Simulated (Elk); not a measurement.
LaMg: equation of state with PBE

The system is LaMg.

```
La Mg
1.0
     3.96500    0.00000    0.00000
     0.00000    3.96500    0.00000
     0.00000    0.00000    3.96500
La Mg
1 1
Direct
  0.50000 0.50000 0.50000
  0.00000 0.00000 0.00000
```

| Item | Value |
| --- | --- |
| Program | Elk 11.2.3 (patched build) |
| Task | equation of state |
| Functional | PBE |
| Potentials or basis | APW+lo converged |
| rgkmax | 10 |
| k mesh | 7 × 7 × 7 |
| Occupations | fermi-dirac, width 0.05 eV |
| Spin | no spin polarisation |

The equilibrium volume is 31.40 Å³/atom, the bulk modulus is 34 GPa and the pressure derivative of the bulk modulus is 3.5.

Energy against volume, from the lowest point:
| volume (Å³/atom) | energy (meV/atom) |
| --- | --- |
| 29.297 | 16.36 |
| 29.921 | 7.76 |
| 30.544 | 2.39 |
| 31.167 | 0.00 |
| 31.791 | 0.34 |
| 32.414 | 3.16 |
| 33.037 | 8.26 |

All runs of the series together: 2.5 min on 4 threads of Arm Neoverse V2, on a shared host.

The run has no spin-orbit coupling, so splittings on La are missing. Zero-point motion and thermal expansion aren't in these numbers.
